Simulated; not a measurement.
## O on an N site in AlN

All numbers are calculated (PBE, collinear spin where a state has unpaired electrons to hold, no spin-orbit coupling; PAW set soft_2, 420 eV, k-mesh 2×2×2 shifted by half a step), not measured.

The relaxed host crystal (Kohn–Sham gap 4.03 eV over the whole zone):

```yaml
crystal:
  lattice:
    - [3.13020, 0.00000, 0.00000]
    - [-1.56510, 2.71084, 0.00000]
    - [0.00000, 0.00000, 5.01802]
  atoms:
    - { symbol: Al, position: [0.66667, 0.33333, 0.49923] }
    - { symbol: Al, position: [0.33333, 0.66667, 0.99923] }
    - { symbol: N, position: [0.66667, 0.33333, 0.88077] }
    - { symbol: N, position: [0.33333, 0.66667, 0.38077] }
```

Supercell of 36 atoms, rows of the matrix [[-2,-1,1],[1,-1,1],[1,2,1]] times the cell vectors; O on an N site at (0.667, 0.333, 0.881) in fractions of the cell above. Atoms are relaxed at the host's cell; charged cells sit in a uniform background.

The defect was relaxed in the charges +1, 0. Distances from the O atom (Å), by shell of the perfect crystal:

| shell | perfect crystal | state A | state B |
| --- | --- | --- | --- |
| 4 Al | 1.91 | 1.96 (1.93 to 1.96) | 1.97 (1.97 to 1.99) |
| 6 N | 3.09 | 3.10 (3.04 to 3.16) | 3.08 |
| 1 Al | 3.10 | 3.18 | 3.13 |
| 6 N | 3.13 | 3.12 | 3.12 |

| state | moment of the cell (μB) | moment on O (μB) | gap of the cell on the mesh (eV) | carriers |
| --- | --- | --- | --- | --- |
| A | 0.50 | 0.02 | 0.00 | in a band of the host or near its edge |
| B | 0.00 | 0.00 | 4.83 | none in the bands |

On this mesh the host's own supercell has a gap of 5.22 eV.

Question: Which state has which charge?

Answer: A has charge 0; B has charge +1.

At charge 0 a carrier lies in a band of the host or at its edge (levels aligned by the semicore states), so it isn't shown to be bound to the defect (semilocal functionals spread carriers too far and can miss a bound one), and no level is taken from that state.

Question: Which charge does the defect take as the Fermi level crosses the gap?

Answer: No transition between neighbouring charges can be given. Lowest charge for a Fermi level at the valence band top: +1, at mid gap: +1, at the conduction band bottom: +1 (among the charges +1, 0). With the Fermi level at the valence band top the state +1 costs -4.07 eV, and -2.05 eV with the Fermi level at mid gap, which lies 2.02 eV above the valence band top; atoms are taken from and to the elements' standard states, where compounds of them would form first, so a negative cost isn't reached.

No formation energy is given for the neutral state, since the neutral cell holds a carrier in a band.

Caveats: semilocal functionals make gaps too small, which shifts levels too; small supercell, so energies and levels can be off by tenths of an eV; the atoms kept the symmetry of the start, so a distorted state could lie lower.

Timing: 6 of the runs behind this took 1.4 to 25 s of wall time each (median 4.4 s), on 8 threads of Arm Neoverse V2. For example: PBE cell relaxation (4 atoms), 1.6 s; PBE single point (36 atoms), 2.1 s; PBE phonon run, 6.7 s; PBE relaxation (2 runs, 36 atoms), 12 to 25 s each. Launch command: `dft run input.yaml --threads 8 --pin off --max-ram 16384MiB --backend cpu --events-out ev --progress --plain --runs-dir out`. This isn't a like-for-like benchmark. The machines were shared with other jobs. The program was a development build.
